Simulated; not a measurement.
Set up this calculation, as the native input.

| Quantity | Value |
| --- | --- |
| Task | phonons |
| Functional | PBEsol |
| Potentials or basis | built-in PAW |
| Cutoff | 420 eV (not typed: the program's choice for these potentials) |
| k mesh | 6 × 6 × 4 |
| Occupations | fermi-dirac, width 0.05 eV |
| Spin | no spin polarisation |

Crystal: CaSi2.

```
Ca Si
1.0
     3.85000    0.00000    0.00000
    -1.92500    3.33420    0.00000
     0.00000    0.00000    5.20000
Ca Si
1 2
Direct
  0.00000 0.00000 0.00000
  0.66667 0.33333 0.60000
  0.33333 0.66667 0.40000
```

Measurements of this composition are mostly on another form, of space group No. 166.

These files were run (other wordings do the same):

input.yaml

```yaml
crystal:
  lattice:
    - [3.85, 0.0, 0.0]
    - [-1.925, 3.3341978046, 0.0]
    - [0.0, 0.0, 5.2]
  atoms:
    - { symbol: Ca, position: [0.0, 0.0, 0.0] }
    - { symbol: Si, position: [0.6666666667, 0.3333333333, 0.6] }
    - { symbol: Si, position: [0.3333333333, 0.6666666667, 0.4] }
hamiltonian:
  xc: pbesol
  pseudopotentials: { kind: paw }
kpoints:
  mp_grid: { grid: [6, 6, 4] }
scf:
  occupations: { method: fermi_dirac, width: 0.05 }
phonons:
  method: dfpt
```

Potentials or basis: built-in PAW.

The run is started by

```bash
$ dft run input.yaml --threads 2 --pin off --max-ram 5632MiB --backend cpu --events-out ev --progress --plain --runs-dir out
```

It gave:

The band gap on the k mesh is none (metal or under the smearing width). The highest phonon frequency at Γ is 386 cm⁻¹.

It took 4.3 s on 2 threads of Intel(R) Xeon(R) 6975P-C (Granite Rapids), with other jobs on the host, peak memory 0.48 GiB.
